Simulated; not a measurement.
# Relaxation of SiO2, part 2 of 2

The start is SiO2, a database structure at a slightly changed volume. Where does it settle when we relax cell and atoms, and what is it like there?

DFT, r2SCAN, no spin polarisation, plane waves, PAW. Relaxing cell and atoms. The steps go on from the part before.

### 5 Charges

Gathered by element (positive charge: electrons given up): Löwdin charges also hold the electrons that the projection spills.

| element | atoms | Bader charge (e) | Bader volume (Å³) | Löwdin charge (e) |
| --- | --- | --- | --- | --- |
| O | 6 | -1.68 | 17.6 | -0.82 |
| Si | 3 | +3.37 | 2.7 | +1.86 |

The Löwdin projection spills 1.3 % of the electrons and depends on the orbitals chosen; where it disagrees with Bader's partition, neither is an observable.

### 6 Fields in real space

Maps in the plane spanned by a and b at height 0.215 along c (axes of the input's cell), one cell: a runs left to right (15 points from zero), b bottom to top (15 points), 120° apart. Near the nuclei they are pseudo-fields.

Valence density. Values in e/Å³, 15 rows by 15 columns:
```
0.01 0.02 0.05 0.09 0.14 0.19 0.29 0.66 1.40 2.01 1.59 0.67 0.21 0.06 0.02
0.02 0.03 0.06 0.09 0.14 0.21 0.46 1.14 2.33 2.87 1.59 0.51 0.14 0.04 0.02
0.03 0.05 0.08 0.11 0.14 0.24 0.53 1.24 2.15 1.86 0.81 0.26 0.08 0.03 0.02
0.04 0.07 0.09 0.11 0.12 0.20 0.43 0.83 1.02 0.71 0.31 0.12 0.04 0.02 0.02
0.05 0.07 0.08 0.08 0.08 0.14 0.26 0.39 0.40 0.27 0.14 0.06 0.03 0.02 0.03
0.04 0.05 0.05 0.04 0.05 0.09 0.15 0.20 0.20 0.16 0.10 0.06 0.03 0.03 0.03
0.03 0.03 0.03 0.03 0.04 0.07 0.14 0.22 0.28 0.24 0.14 0.07 0.03 0.02 0.02
0.02 0.02 0.02 0.02 0.05 0.14 0.35 0.65 0.73 0.47 0.20 0.08 0.03 0.02 0.02
0.01 0.01 0.02 0.04 0.13 0.47 1.39 2.48 1.89 0.74 0.23 0.08 0.03 0.02 0.01
0.01 0.01 0.03 0.10 0.41 1.81 5.15 5.98 2.96 0.76 0.21 0.07 0.03 0.02 0.01
0.01 0.02 0.05 0.22 1.07 4.81 7.67 6.19 2.08 0.52 0.16 0.06 0.03 0.02 0.01
0.01 0.02 0.09 0.37 1.69 5.05 5.70 3.05 0.96 0.32 0.13 0.07 0.04 0.03 0.01
0.01 0.03 0.11 0.39 1.20 2.25 1.98 1.05 0.46 0.23 0.17 0.13 0.08 0.04 0.02
0.02 0.03 0.09 0.26 0.54 0.75 0.67 0.42 0.30 0.36 0.37 0.27 0.14 0.06 0.02
0.02 0.03 0.06 0.14 0.24 0.31 0.29 0.32 0.60 0.91 0.87 0.52 0.21 0.07 0.02
```

ELF. Ten even steps from '0' (0.00) to '9' (0.85):
```
000011289999720
000111699998610
001112799997300
012102688873000
022002566520000
011001221110000
000000013431000
000002588851000
000048999861000
000489769851000
002798259830000
005998699510000
005899996112100
004789841465420
001344117998630
```

Atoms within 0.2 Å of the plane, in fractions of a and b: O at (0.41, 0.27).

### 7 What came out

What follows sums up all 2 parts.

| quantity | value |
| --- | --- |
| moves | 7 |
| energy gained | 59.9 meV/atom |
| largest move | 0.26 Å (O) |
| space group (0.01 Å), before / after | P3_121 / P3_121 |
| cell | a = 4.920 Å, b = 4.920 Å, c = 5.416 Å, α = 90.00°, β = 90.00°, γ = 120.00° |
| volume | 12.62 Å³/atom (+19.4 %) |
| pressure at the end | 0.00 GPa |
| formation energy (elements from separate runs) | -3.02 eV/atom |
| gap (mesh) | 6.60 eV, indirect |
| least direct gap | 6.90 eV |
| Bader charges | O -1.68, Si +3.37 e |

The volume grew by 19.4 %, and the largest move of an atom is 0.26 Å apart from the change of the cell; the energy fell by 59.9 meV per atom. The run held to 6 symmetry operations, so a lower structure without them is not ruled out. There is a gap of 6.60 eV, with the least direct gap at 6.90 eV; within 0.7 eV of the edges the states project mainly on O p (97 %) below and Si s (47 %) and O s (21 %) above. Gaps from semilocal functionals tend to lie below the measured ones. Si loses most charge (+3.37 e on average) and O gains most (-1.68 e). Against the elements' reference phases (O2 molecule, Si diamond; separate runs with the same functional) the formation energy is -3.02 eV per atom, so it holds against falling apart into elements.

The run behind this (9 atoms in its input) needed 5.4 min of wall time on 2 threads (processor not recorded). Command: `dft run input.yaml --threads 2 --pin off --max-ram 2560MiB --backend cpu --events-out ev --progress --plain --runs-dir out`. The program was a development build.
